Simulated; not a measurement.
The system is Bi2Pd (Urvantsevite).

```
Bi Pd
1.0
    -1.68100    1.68100    6.49150
     1.68100   -1.68100    6.49150
     1.68100    1.68100   -6.49150
Bi Pd
2 1
Cartesian
  0.0000 0.0000 8.2702
  0.0000 0.0000 4.7128
  0.0000 0.0000 0.0000
```

Program: an electronic-structure code. Alike in all runs: task single point; potentials or basis built-in PAW; no spin polarisation; cell as given; k mesh 6 × 6 × 6; smearing fermi-dirac 0.05 eV; the mesh is coarse, so values aren't converged.

Order these runs on this cell by their pressure, lowest first.
A. level r2SCAN50; cutoff (eV) 500
B. level HF; cutoff (eV) 420
C. level r2SCAN0; cutoff (eV) 500

A (-2.7 GPa), C (-1.0 GPa), B (5.8 GPa).

Caveats: all runs use coarse meshes; the PAW data sets come from PBE, with cores solved anew for the run's functional, which leaves a small shift of forces and pressure; the thresholds are loose for stress.

Timing: 3 timed runs behind this (inputs of 3 atoms) took 2.1 to 3 min of wall time each, on 2 threads of Arm Neoverse V1 or Intel Xeon Platinum 8488C (Sapphire Rapids). The hosts were shared, and the program was a development build.
